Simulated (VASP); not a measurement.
# HfO2 (Fm-3m) in VASP: notebook, part 2 of 2

VASP 6.6.1.

### 4 Single point, PBE

Contents of INCAR:

```
ADDGRID  = False        
ALGO     = Normal         # electronic algorithm
EDIFF    = 1E-7           # SCF threshold, eV
ENCUT    = 500            # plane-wave cutoff, eV
GGA      = PE             # functional
ISIF     = 2              # what is computed and relaxed
ISMEAR   = 0              # smearing method
LASPH    = True           # aspherical terms in the spheres
LCHARG   = False          # write CHGCAR
LREAL    = False          # projectors in reciprocal space
LWAVE    = False          # write WAVECAR
NELM     = 100            # most SCF steps
PREC     = Accurate       # precision mode
SIGMA    = 0.05           # smearing width, eV
```

Contents of KPOINTS:

```
k-points
0
Gamma
  9 9 9
```

Contents of POSCAR:

```
HfO2
1.0
    0.0000000000      2.5575000000      2.5575000000
    2.5575000000      0.0000000000      2.5575000000
    2.5575000000      2.5575000000      0.0000000000
Hf O
1 2
Direct
    0.0000000000      0.0000000000      0.0000000000
    0.7500000000      0.7500000000      0.7500000000
    0.2500000000      0.2500000000      0.2500000000
```

Potentials or basis: VASP PAW PBE potentials, release 64 (Hf_pv, O).

Command:

```console
$ cat potpaw_PBE.64/Hf_pv/POTCAR potpaw_PBE.64/O/POTCAR > POTCAR
$ mpirun -np 1 vasp_std > vasp.out
```

OUTCAR:

```text
EDIFF = 1E-7
   ENCUT = 500
   GGA = PE
   ISIF = 2
   ISMEAR = 0
   LASPH = True
   LREAL = False
   NELM = 100
   PREC = Accurate

 Found     35 irreducible k-points:

 Following reciprocal coordinates:
            Coordinates               Weight
  0.000000  0.000000  0.000000      1.000000
  0.111111  0.000000  0.000000      8.000000
  0.222222  0.000000  0.000000      8.000000
  0.333333  0.000000  0.000000      8.000000
  0.444444  0.000000  0.000000      8.000000
  0.111111  0.111111  0.000000      6.000000
   k-points           NKPTS =     35   k-points in BZ     NKDIM =     35   number of bands    NBANDS=     15
   number of dos      NEDOS =    301   number of ions     NIONS =      3
   total plane-waves  NPLWV =  21952
   dimension x,y,z NGX =    28 NGY =   28 NGZ =   28
   dimension x,y,z NGXF=    56 NGYF=   56 NGZF=   56
   ions per type =               1   2
   NGX,Y,Z   is equivalent  to a cutoff of  12.87, 12.87, 12.87 a.u.
   NGXF,Y,Z  is equivalent  to a cutoff of  25.74, 25.74, 25.74 a.u.
 SYSTEM =  unknown system
   PREC   = accura    normal or accurate (medium, high low for compatibility)
   ISTART =      0    job   : 0-new  1-cont  2-samecut
   ICHARG =      2    charge: 1-file 2-atom 10-const
   ISPIN  =      1    spin polarized calculation?
   LNONCOLLINEAR =      F non collinear calculations
   LSORBIT =      F    spin-orbit coupling
   LASPH  =      T    aspherical Exc in radial PAW
   ENCUT  =  500.0 eV  36.75 Ry    6.06 a.u.   6.59  6.59  6.59*2*pi/ulx,y,z
   NELM   =    100;   NELMIN=  2; NELMDL= -5     # of ELM steps
   EDIFF  = 0.1E-06   stopping-criterion for ELM
   LREAL  =      F    real-space projection
   EDIFFG = 0.1E-05   stopping-criterion for IOM
   NSW    =      0    number of steps for IOM
   IBRION =     -1    ionic relax: 0-MD 1-quasi-New 2-CG
   NFREE  =      0    steps in history (QN), initial steepest desc. (CG)
   ISIF   =      2    stress and relaxation
   ISYM   =      2    0-nonsym 1-usesym 2-fastsym
   POTIM  = 0.5000    time-step for ionic-motion
   TEBEG  =    0.0;   TEEND  =   0.0 temperature during run
   PSTRESS=    0.0 pullay stress
   NELECT =      22.0000    total number of electrons
   NUPDOWN=      -1.0000    fix difference up-down
   EMIN   =  10.00;   EMAX   =-10.00  energy-range for DOS
   EFERMI =   0.00;   METHOD = LEGACY
   ISMEAR =     0;   SIGMA  =   0.05  broadening in eV -4-tet -1-fermi 0-gaus
   EFERMI_NEDOS =   21; number of points for ismear=-14 and -15
   IALGO  =     38    algorithm
   IMIX   =      4    mixing-type and parameters
     AMIX     =   0.40;   BMIX     =  1.00
     AMIX_MAG =   1.60;   BMIX_MAG =  1.00
  volume/ion in A,a.u.               =      11.15        75.26
  Fermi-wavevector in a.u.,A,eV,Ry     =   1.423607  2.690227 27.574337  2.026657
  Thomas-Fermi vector in A             =   2.544186
   LORBIT       =      0    0 simple, 1 ext, 2 COOP (PROOUT), +10 PAW based schemes
   GGA     = PE    functional components
   LHFCALC =     F    Hartree Fock is set to
   AEXX    =    0.0000 exact exchange contribution
   IVDW    =     0    specifies the selected vdW correction
   LEPSILON=     F    determine dielectric tensor
   LRPA    =     F    only Hartree local field effects (RPA)
 non-spin polarized calculation
 Gauss-broadening in eV      SIGMA  =   0.05
  energy-cutoff  :      500.00
  volume of cell :       33.46
 maximum number of plane-waves:       869
   NGX = 13   NGY = 13   NGZ = 13

 number of electron      21.9999993 magnetization

 Free energy of the ion-electron system (eV)
  ---------------------------------------------------
  ext. energy  EPLUGINS =         0.00000000
  ---------------------------------------------------
  free energy    TOTEN  =       -30.23365984 eV

  energy without entropy =      -30.23365984  energy(sigma->0) =      -30.23365984

 E-fermi :   4.2117     XC(G=0): -11.6972

 val. band max:        4.0050051205   @ k =  -0.4444   0.4444   0.0000
 cond. band min:       7.8404901264   @ k =   0.4444   0.4444   0.0000
 fundamental gap:      3.8354850060
 Fermi energy:         4.2117153366

 k-point     1 :       0.0000    0.0000    0.0000
  band No.  band energies     occupation
      1     -25.7559      2.00000
      2     -25.7559      2.00000
      3     -25.7559      2.00000
      4     -14.5133      2.00000
      5     -11.6118      2.00000
      6      -1.1272      2.00000
      7      -1.1272      2.00000
      8      -1.1272      2.00000
      9       3.4605      2.00000
     10       3.4605      2.00000
     11       3.4605      2.00000
     12       7.8696      0.00000
     13       7.8696      0.00000
     14       9.6796      0.00000
     15      14.1456      0.00000

 k-point     2 :       0.1111    0.0000    0.0000
  band No.  band energies     occupation
      1     -25.8032      2.00000
      2     -25.7611      2.00000
      3     -25.7611      2.00000
      4     -14.3578      2.00000
      5     -11.7395      2.00000
      6      -1.0112      2.00000
      7      -1.0112      2.00000
      8      -0.8111      2.00000
      9       3.0901      2.00000
     10       3.2386      2.00000
     11       3.2386      2.00000
     12       8.0929      0.00000
     13       8.0929      0.00000
     14      10.1823      0.00000
     15      13.6037      0.00000

 k-point     3 :       0.2222    0.0000    0.0000
  band No.  band energies     occupation
      1     -25.9194      2.00000
      2     -25.7743      2.00000
      3     -25.7743      2.00000
      4     -13.9660      2.00000
      5     -12.0250      2.00000
      6      -0.7103      2.00000
      7      -0.7103      2.00000
      8      -0.0304      2.00000
      9       2.3092      2.00000
     10       2.7895      2.00000
     11       2.7895      2.00000
     12       8.4825      0.00000
     13       8.4825      0.00000
     14      10.9271      0.00000
     15      12.9480      0.00000

 k-point     4 :       0.3333    0.0000    0.0000
  band No.  band energies     occupation
      1     -26.0461      2.00000
      2     -25.7892      2.00000
      3     -25.7892      2.00000
      4     -13.5481      2.00000
      5     -12.2637      2.00000
      6      -0.3629      2.00000
      7      -0.3629      2.00000
      8       0.8127      2.00000
      9       1.5624      2.00000
     10       2.4258      2.00000
     11       2.4258      2.00000
     12       8.6429      0.00000
     13       8.6429      0.00000
     14      10.7496      0.00000
     15      13.2461      0.00000

 k-point     5 :       0.4444    0.0000    0.0000
  band No.  band energies     occupation
      1     -26.1259      2.00000
      2     -25.7988      2.00000
      3     -25.7988      2.00000
      4     -13.3394      2.00000
      5     -12.3221      2.00000
      6      -0.1443      2.00000
      7      -0.1443      2.00000
      8       1.1096      2.00000
      9       1.3214      2.00000
     10       2.2704      2.00000
     11       2.2704      2.00000
     12       8.5822      0.00000
     13       8.5822      0.00000
     14      10.7460      0.00000
     15      13.1600      0.00000

 k-point     6 :       0.1111    0.1111    0.0000
  band No.  band energies     occupation
      1     -25.8071      2.00000
      2     -25.7688      2.00000
      3     -25.7688      2.00000
      4     -14.3040      2.00000
      5     -11.7821      2.00000
      6      -0.9994      2.00000
      7      -0.9994      2.00000
      8      -0.6376      2.00000
      9       2.4244      2.00000
     10       3.4793      2.00000
     11       3.4793      2.00000
     12       8.0199      0.00000
     13       8.2123      0.00000
     14      10.3572      0.00000
     15      13.6520      0.00000

 [... further k-points ...]

------------------------ aborting loop because EDIFF is reached ----------------------------------------

  FORCE on cell =-STRESS in cart. coord.  units (eV):
  Direction    XX          YY          ZZ          XY          YZ          ZX
  --------------------------------------------------------------------------------------
  -------------------------------------------------------------------------------------
  Total       -1.2690067     -1.2690067     -1.2690067     -0.0000000      0.0000000      0.0000000
  in kB      -60.7711684    -60.7711684    -60.7711684     -0.0000000      0.0000000      0.0000000
  external PRESSURE =     -60.7711684 kB  Pullay stress =       0.0000000 kB

 VOLUME and BASIS-vectors are now :
 -----------------------------------------------------------------------------
  energy-cutoff  :      500.00
  volume of cell :       33.46
      direct lattice vectors                 reciprocal lattice vectors
     0.000000000  2.557500000  2.557500000    -0.195503421  0.195503421  0.195503421
     2.557500000  0.000000000  2.557500000     0.195503421 -0.195503421  0.195503421
     2.557500000  2.557500000  0.000000000     0.195503421  0.195503421 -0.195503421

 POSITION                                       TOTAL-FORCE (eV/Angst)
 -----------------------------------------------------------------------------------
      0.00000      0.00000      0.00000         0.000000      0.000000     -0.000000
      3.83625      3.83625      3.83625        -0.000000     -0.000000     -0.000000
      1.27875      1.27875      1.27875         0.000000      0.000000      0.000000
 -----------------------------------------------------------------------------------
    total drift:                                0.000000      0.000000      0.000000

  FREE ENERGIE OF THE ION-ELECTRON SYSTEM (eV)
  ---------------------------------------------------
  free  energy   TOTEN  =       -30.2336598414 eV

  energy  without entropy=      -30.2336598414  energy(sigma->0) =      -30.23365984
```

Run time: 41 s. Hardware: 1 thread of AMD EPYC 7R43 (Zen 3), shared host; peak memory 0.13 GiB.

These settings aren't checked as converged: the numbers below hold their error.

Results:

- Free energy: -30.2337 eV
- Pressure: -6.1 GPa
- Band gap on the k mesh: 3.84 eV, indirect (least direct gap 3.95 eV)

Caveat: spin-orbit coupling is left out, which moves the levels of the heavy elements; an odd mesh through Γ misses points on the zone boundary, where band edges often lie.
